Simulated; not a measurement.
BaAu2, DFT, PBEsol, PAW with the program's default frozen-core files, scalar-relativistic, run on 1 thread of Intel(R) Xeon(R) Platinum 8488C (Sapphire Rapids) on a shared host.

The cell is COD entry 1510358, as deposited and not checked against the literature; nothing was relaxed. The listed cell was then made from it by scaling, straining or moving an atom.

Command: `dft run input.yaml --threads 1 --pin off --max-ram 4096MiB --backend cpu --events-out ev --progress --plain --runs-dir out`

```yaml
crystal:
  lattice:
    - [4.8040017148, 0.0, 0.0]
    - [-2.4020008574, 4.1603875249, 0.0]
    - [0.0, 0.0, 4.03662]
  atoms:
    - { symbol: Ba, position: [0.0, 0.0, 0.0] }
    - { symbol: Au, position: [0.3333333333, 0.6666666667, 0.5] }
    - { symbol: Au, position: [0.6666666667, 0.3333333333, 0.5] }
kpoints:
  mp_grid: { grid: [9, 9, 9] }
scf:
  occupations: { method: fermi_dirac, width: 0.03 }
hamiltonian:
  xc: pbesol
  pseudopotentials: { kind: paw }
output:
  forces: true
  stress: true
  eigenvalues: true
  efg: { contact_densities: true }
```

Q: How large is the problem that the program sets up?

A: 60 irreducible k-points, 1585 plane waves at Γ, 29 bands.

Q: About how long does it take, and how much memory does it use?

A: 7.7 s of wall time for 7 SCF iterations, with a peak of 0.55 GiB. Times on shared machines scatter by tens of per cent.

Q: And the same cell and mesh by crystal-made all-electron datasets, asked for forces, stress, eigenvalues, efg, on the same hardware?

A: 18 s, peak memory 0.82 GiB.
